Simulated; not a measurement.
# Cr (P6_3/mmc): settings compared

The runs below take Cr through relaxation of cell and atoms, with LDA, PBE.

All numbers are computed with an electronic-structure code; they aren't measurements. Logs are shortened: lines on timing, memory, paths and dates and some standing lists are left out, and cuts for length are marked.

### 1 The structure

Symmetry: P6_3/mmc, No. 194, hexagonal system. Conventional cell: a = 2.714 Å, b = 2.714 Å, c = 4.410 Å, α = 90.00°, β = 90.00°, γ = 120.00°. Cr (site symmetry -6m2) is surrounded by 12 Cr at 2.71 Å.

This isn't the form of Cr at room conditions, which is bcc.

### 2 Relaxation of cell and atoms, LDA, collinear spin, ferromagnetic start

input.yaml reads:

```yaml
crystal:
  lattice:
    - [2.714, 0.0, 0.0]
    - [-1.357, 2.3503929459, 0.0]
    - [0.0, 0.0, 4.41]
  atoms:
    - { symbol: Cr, position: [0.6666666667, 0.3333333333, 0.75], spin: 3.0 }
    - { symbol: Cr, position: [0.3333333333, 0.6666666667, 0.25], spin: 3.0 }
hamiltonian:
  xc: lda
  pseudopotentials: { kind: paw }
magnetization:
  spin_polarized: true
kpoints:
  mp_grid: { grid: [8, 8, 5] }
scf:
  occupations: { method: fermi_dirac, width: 0.05 }
output:
  forces: true
  stress: true
  eigenvalues: true
  write_density: true
  write_potential: true
  elf: true
  volumetric_format: npy
relax:
  f_tol: 0.01
  max_steps: 40
  cell: { stress_tol: 0.05 }
```

Potentials or basis: built-in PAW.

Launch:

```sh
$ dft run input.yaml --threads 2 --pin off --max-ram 5632MiB --backend cpu --events-out ev --progress --plain --runs-dir out
```

What it wrote:

```text
Warning: RAYON_NUM_THREADS=2 ignored (pool sized by the plan → 2); use --threads N
Engine: dft, x86_64-unknown-linux-gnu
Pseudopotentials: kind: paw
Pseudopotential: Cr, paw, valence charge 14, recommended cutoff 420 eV (normal), Cr.paw
Functional definition: SPW92
  exchange = slater_x
  correlation = pw_c
Crystal: 2 atoms, lattice volume = 28.131 Å³
Basis set: ecut = 420 eV, 549 PW (Γ)
Bands: 21, of which v1, the nominal top of the filled ones, is band 14 counted from 1 (13 counted from 0)
Symmetry: 24 space group operations
Space group: P63/mmc (ITA 194), of the structure as read, at distance tolerance 3.0e-5 Å
Magnetic group: BNS 194.263 (UNI 1493), of the structure as read, at distance tolerance 3.0e-5 Å
k-points: 30 of 320
Non-local potential: Cr, projectors of the file, l = 0: 3, l = 1: 2, l = 2: 3, l = 3: 1
PAW form: soft (Blöchl's): semilocal exchange-correlation on the pseudo side does not see the compensation charge
PAW frozen core: Cr, regenerated for the run's functional, and the local potential with it (the file was generated under x = pbe(κ = 0.804, μ = 0.2195149727645171), c = pbe(β = 0.06672455060314922))
PAW one-centre angular grid: Cr, 590 points (default); XC on 64 Gauss nodes
Initial density: superposition of atomic densities (chi_scale 0.1, normalization cell)
Starting moments: Σ|m| = 6 μB on 2 of 2 sites
Initial wavefunctions: pseudopotential atomic-orbital guess
Functional: x = slater, c = lda
SCF iter   1: F=—  HF=-6646.060907 eV  |F-HF|=—  |Δ(HF+E_count)|=         —  Δρ=1.57e-1 (↑1.57e-1 ↓5.18e-2)  dr2=9.19e0  dr2_m=1.16e0  M=4.160 μB ∫|m|=4.161 μB  β_m=0.30  ethr=3.10e-3  ⟨swp⟩=3.5  Hψ=4411  notcnv=0
Mixer restart at iter 1: flushing history
preconditioner: auto → none  [metal: Δε(μ)=0.049 eV  Ē_g=6.098 eV  σ=0.050 eV  W_gap=0.24  n_scr=8 (ndim 8)  ℏωp=24.3 eV  f_vac=0.000  D(μ)=1.44/eV (n_scr^D=22)  sad-step TF]
SCF iter   2: F=—  HF=-6644.411969 eV  |F-HF|=—  |Δ(HF+E_count)|=    1.65e0  Δρ=8.57e-2 (↑8.57e-2 ↓3.26e-2)  dr2=2.78e0  dr2_m=4.31e-1  M=4.129 μB ∫|m|=4.129 μB  β_m=0.46  ethr=3.10e-3  ⟨swp⟩=2.0  Hψ=2784  notcnv=0  defer=40
SCF iter   3: F=—  HF=-6643.985417 eV  |F-HF|=—  |Δ(HF+E_count)|=   4.27e-1  Δρ=1.86e-2 (↑1.86e-2 ↓1.73e-2)  dr2=6.07e-2  dr2_m=5.85e-2  M=3.929 μB ∫|m|=3.929 μB  β_m=0.69  ethr=3.10e-3  ⟨swp⟩=2.2  Hψ=2318  notcnv=0  defer=40
SCF iter   4: F=—  HF=-6644.737407 eV  |F-HF|=—  |Δ(HF+E_count)|=         —  Δρ=9.23e-2 (↑9.23e-2 ↓7.79e-2)  dr2=5.83e-2  dr2_m=1.86e0  M=1.799 μB ∫|m|=1.799 μB  β_m=1.00  ethr=2.17e-4  ⟨swp⟩=2.1  Hψ=2808  notcnv=0  defer=40
Mixer restart at iter 4: flushing history
[... 149 lines left out ...]
SCF 9 converged in 3 iterations: F = -6645.304143 eV  dr2 = 5.00e-12
relax step   9: F+E_penalty+E_count = -6645.30414299 eV  Δ(F+E_penalty+E_count) = -4.547e-12 eV  max|allowed force component| = 2.024e-18 eV/Å  Δτ_max = 0.0000 Å  P = -0.000 GPa  Ω = 22.251 Å³  stress off target by 4.74e-4 GPa  SCF on the basis re-selected at this cell (its energy is not comparable with the rows above)  (3 SCF iters)
basis re-selected at this cell: Δ(F+E_penalty+E_count) = -4.547e-12 eV, ΔP = -0.001 GPa vs the last step (what re-selecting the basis moved, of the pressure what is left beyond the Pulay correction that the steps carried, after the strain that the cell walked since its last selection, with what the two solves' SCF thresholds leave and, on support functions, any second-order correction that the steps lacked; it is no measure of the basis error at this ecutwfc). This SCF's stress stands 4.74e-4 GPa from its target on what of the cell is left free (relax.cell.stress_tol is 5.00e-2 GPa) and its largest allowed force component is 2.02e-18 eV/Å (relax.f_tol is 1.00e-2 eV/Å): within both
SCF converged after 3 iterations
Magnetization: -0.0000 μB (14.0000 up, 14.0000 down)
Absolute magnetization: 0.0000 μB (∫|ρ↑−ρ↓|, with the PAW one-centre terms)
Spin contamination: 0.0000 ħ² per cell (⟨S²⟩ above its minimum at these occupations)
Per-site moments (μB) at R_I (Å): [(-3.018633930100179e-7, 1.002315920480603), (-3.0186339332959037e-7, 1.002315920480603)]
Free energy (F): -6645.304143 eV
Harris-Foulkes:  -6645.304143 eV  (|F-HF|=4.55e-12)
Internal energy: -6645.277507 eV  (E = F + TS)
E sigma→0 (E₀):  -6645.290825 eV
Entropy (-TS):   -0.026636 eV (-13.318 meV/atom)
Fermi energy:    19.824272 eV
--- Per-component energies (eV) ---
  E_band       = -264.619669
  E_kinetic    = 691.741209
  E_local      = -2310.953424  (includes V_loc(G=0)·N_el)
  E_nonlocal   = 169.140154
  E_hartree    = 1013.691869
  E_xc         = -279.216899
  E_vxc        = -358.202580  (∫ρ·V_xc dr)
  E_paw        = -2283.731814  (= ΣΔE_a)
  E_vpaw       = -483.729269  (= ΣTr[D̂ρ^β])
  E_aug_tail   = 0.000647  (compensation charges beyond the density's cutoff)
  E_ewald      = -3646.679500
  E_core_change = 0.730249  (= ΣΔE_core)
  E_smearing   = -0.026636  (= −TS)
  E_closure    = -0.000000  (closes the sum)
  Σ components = -6645.304143   (vs F -6645.304143, Δ=0.00e0)
--- Forces (eV/Å), atoms counted from 1 ---
  atom   1  Cr     0.00000000     0.00000000     0.00000000
  atom   2  Cr    -0.00000000     0.00000000     0.00000000
  max |Σ_I F_I| component: 5.78e-19 eV/Å
--- Stress (GPa, compression-positive) ---
       -0.000474       0.000000       0.000000
       -0.000000      -0.000474      -0.000000
        0.000000      -0.000000      -0.000043
  P = ⅓ Tr σ = -0.0003 GPa (-0.003 kbar)
--- Band table (eV; the first three rows and the last of 60) ---
  k-point 0 ↑: bands = ["-51.1196", "-50.9556", "-23.2024", "-22.3409", "-22.1363", "-22.1363", "-22.0560", "-22.0560", "12.0091", "15.4653", "18.4306", "19.3764", "19.3764", "19.6540", "19.7455", "19.7455", "20.9185", "20.9185", "22.1621", "22.1621", "28.6398"]
  k-point 1 ↑: bands = ["-51.1042", "-50.9715", "-23.1227", "-22.4259", "-22.1287", "-22.1287", "-22.0637", "-22.0637", "12.3839", "15.3365", "18.3132", "18.9532", "19.3458", "19.3458", "19.6575", "19.6575", "21.1113", "21.1113", "22.1072", "22.1072", "29.9630"]
  k-point 2 ↑: bands = ["-51.0635", "-51.0128", "-22.9115", "-22.6454", "-22.1086", "-22.1086", "-22.0838", "-22.0838", "13.4009", "14.6394", "18.0796", "18.1251", "19.3531", "19.3531", "19.4780", "19.4780", "21.5223", "21.5223", "21.8989", "21.8989", "32.8788"]
  k-point 29 ↓: bands = ["-50.7986", "-50.7918", "-23.0502", "-23.0215", "-22.7566", "-22.7042", "-22.4757", "-22.4468", "16.5493", "16.9247", "17.5726", "17.8930", "18.3581", "18.8623", "20.2256", "20.5571", "22.1044", "22.3415", "27.3670", "27.7693", "30.7261"]
--- Relaxed structure (7 steps of the walk, 7 accepted, 2 SCFs on fresh bases) ---
  F+E_penalty+E_count = -6645.30414299 eV   max|allowed force component| = 2.024e-18 eV/Å   (the final SCF, on the basis selected at the relaxed cell)
  cell:  # Å, volume = 22.2510 Å³
    - [2.4298567769226738, 0.0, 0.0]
    - [-1.2149283884613369, 2.104317696372813, 0.0]
    - [0.0, 0.0, 4.351683032958124]
  atoms:
    - { symbol: Cr, position: [0.6666666666666666, 0.3333333333333333, 0.7499999999999999] }
    - { symbol: Cr, position: [0.3333333333333333, 0.6666666666666666, 0.24999999999999997] }
```

rho_z.tsv:

```text
# z_ang	rho[e/angstrom^3]	rho_spin[e/angstrom^3]
# format = dft-planar-average/11
# lattice	2.429856777	0.000000000	0.000000000
# lattice	-1.214928388	2.104317696	0.000000000
# lattice	0.000000000	0.000000000	4.351683033
# sites	2
# site	24	1.214928388	0.701439232	3.263762275
# site	24	-0.000000000	1.402878464	1.087920758
0.000000	3.069679e-1	-8.084674e-9
0.145056	3.233980e-1	-9.401827e-9
0.290112	3.913221e-1	-1.302025e-8
0.435168	5.825842e-1	-2.157487e-8
0.580224	9.899979e-1	-4.045292e-8
0.725281	1.645617e0	-6.798546e-8
[... 22 lines left out ...]
4.061571	3.913221e-1	-1.302025e-8
4.206627	3.233980e-1	-9.401827e-9
```

Run time: 11 s. Hardware: 2 threads of Intel Xeon Platinum 8488C (Sapphire Rapids), shared host; peak memory 0.37 GiB.

Results:

- Free energy: -6645.3041 eV
- Relaxed volume: 11.13 Å³/atom
- Relaxed cell: a = 2.430 Å, b = 2.430 Å, c = 4.352 Å, α = 90.00°, β = 90.00°, γ = 120.00°
- Space group after relaxing (to 0.05 Å): P6_3/mmc (No. 194)
- Energy gained by relaxing: 485.3 meV/atom
- Ionic steps: 9
- Pressure after relaxing: 0.0 GPa
- Band gap on the k mesh: none (metal or under the smearing width)
- Net moment: 0.00 μB per cell
- Absolute moment: 0.00 μB per cell

The path:
```csv
step,energy change (eV),largest force (eV/Å),volume (Å³)
1,0.0000,0.0000,28.13
2,-0.7295,0.0000,24.49
3,-0.9390,0.0000,21.77
4,-0.9667,0.0000,22.05
5,-0.9720,0.0000,22.21
6,-0.9725,0.0000,22.26
7,-0.9707,0.0000,22.26
8,-0.9707,0.0000,22.25
9,-0.9707,0.0000,22.25
```

Final structure:
```yaml
crystal:
  lattice:
    - [2.42986, 0.00000, 0.00000]
    - [-1.21493, 2.10432, 0.00000]
    - [0.00000, 0.00000, 4.35168]
  atoms:
    - { symbol: Cr, position: [0.66667, 0.33333, 0.75000] }
    - { symbol: Cr, position: [0.33333, 0.66667, 0.25000] }
```

Caveat: the volume moved by over 15 %; the starting moments collapsed, and a magnetic state may lie lower; the plane-wave basis is chosen anew once the cell has moved, so the energies of steps on either side of that aren't comparable; the PAW data sets come from PBE, with cores solved anew for the run's functional, which leaves a small shift of forces and pressure; the starting moments weren't kept.

### 3 Relaxation of cell and atoms, PBE, collinear spin, ferromagnetic start

Changes to input.yaml since step 2:

```diff
@@ -9,3 +9,3 @@
 hamiltonian:
-  xc: lda
+  xc: pbe
   pseudopotentials: { kind: paw }
@@ -21,6 +21,2 @@
   eigenvalues: true
-  write_density: true
-  write_potential: true
-  elf: true
-  volumetric_format: npy
 relax:
```

Potentials or basis: built-in PAW.

Launch:

```sh
$ dft run input.yaml --threads 2 --pin off --max-ram 5632MiB --backend cpu --events-out ev --progress --plain --runs-dir out
```

Run time: 10 s. Hardware: 2 threads of Intel Xeon Platinum 8488C (Sapphire Rapids), shared host; peak memory 0.37 GiB.

Results (log left out):

| Item | Value |
| --- | --- |
| Free energy | -6754.6692 eV |
| Relaxed volume | 11.90 Å³/atom |
| Relaxed cell | a = 2.483 Å, b = 2.483 Å, c = 4.457 Å, α = 90.00°, β = 90.00°, γ = 120.00° |
| Space group after relaxing (to 0.05 Å) | P6_3/mmc (No. 194) |
| Energy gained by relaxing | 252.5 meV/atom |
| Ionic steps | 9 |
| Pressure after relaxing | 0.0 GPa |
| Band gap on the k mesh | none (metal or under the smearing width) |
| Net moment | 0.00 μB per cell |
| Absolute moment | 0.00 μB per cell |

The path:
```
step  energy change (eV)  largest force (eV/Å)  volume (Å³)
   1              0.0000                0.0000        28.13
   2             -0.4111                0.0000        24.48
   3             -0.4710                0.0000        22.91
   4             -0.5018                0.0000        23.44
   5             -0.5069                0.0000        23.80
   6             -0.5069                0.0000        23.80
   7             -0.5050                0.0000        23.80
   8             -0.5050                0.0000        23.80
   9             -0.5050                0.0000        23.80
```

Final structure:
```xyz
2
Lattice="2.4832 0.0000 0.0000 -1.2416 2.1505 0.0000 0.0000 0.0000 4.4571" Properties=species:S:1:pos:R:3 pbc="T T T"
Cr    1.2416    0.7168    3.3428
Cr    0.0000    1.4337    1.1143
```

Levels at points of the mesh, in eV from the Fermi level:
Spin up:
```csv
k point,band 12,band 13,band 14,band 15,band 16,band 17
"(0.00, 0.00, 0.00)",-0.39,-0.38,-0.38,-0.05,-0.05,1.05
"(0.00, -0.50, 0.00)",-1.01,-0.66,-0.36,-0.18,2.25,2.82
```
Spin down:
```csv
k point,band 12,band 13,band 14,band 15,band 16,band 17
"(0.00, 0.00, 0.00)",-0.39,-0.38,-0.38,-0.05,-0.05,1.05
"(0.00, -0.50, 0.00)",-1.01,-0.66,-0.36,-0.18,2.25,2.82
```

Caveat: the volume moved by over 15 %; the starting moments collapsed, and a magnetic state may lie lower; the plane-wave basis is chosen anew once the cell has moved, so the energies of steps on either side of that aren't comparable; the starting moments weren't kept.
